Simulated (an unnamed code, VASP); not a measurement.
**One calculation of N, two programs**

```
N
1.0
     4.16723    0.00000    0.00000
    -2.08362    3.60893    0.00000
     0.00000    0.00000    7.00600
N
4
Direct
  0.36451 0.72901 0.26470
  0.33333 0.66667 0.17107
  0.66667 0.33333 0.82893
  0.66667 0.33333 0.67107
```

Alike in both runs: task single point; functional PBEsol; k mesh 6 × 6 × 4; occupations gaussian, width 0.05 eV; no spin polarisation.

```csv
,VASP,unnamed code
version,VASP 6.6.1,unnamed code
potentials or method,"VASP PAW PBE potentials, release 64 (N)","scalar-relativistic, plane waves, PAW"
plane-wave cutoff (eV),520,420
valence electrons in the cell,20,20
```

```csv
,VASP,unnamed code,unnamed code less VASP
gap on the k mesh at the Fermi level (eV),6.84,6.72,-0.121
least direct gap on the mesh (eV),6.85,6.73,-0.119
rms of the force components (eV/Å),127.465,122.992,-4.4730
```

Atom by atom the forces differ by 4.528 eV/Å (rms over components). With one functional, cell and mesh, what is left measures potentials, basis and numerics.

Caveats: the standard files for N, O and F lose accuracy on very short bonds; the PAW data sets were made with another functional, which shifts forces and pressure a little (VASP). A k mesh can miss the band edges.

Run times:

|  | VASP | unnamed code |
| --- | --- | --- |
| wall time | not given | 12 s |
| run on | 1 core | 1 thread |
| processor | AMD EPYC 9R45 (Zen 5) | not recorded |
| launch command | `mpirun -np 1 vasp_std > vasp.out` | `dft run input.yaml --threads 1 --pin off --max-ram 1228MiB --backend cpu --events-out ev --progress --plain --runs-dir out` |

Each time is that of a single run on a shared host, so it is rough. A time includes anything else that the run computed. The unnamed code was a development build. These times show the scale of the cost.
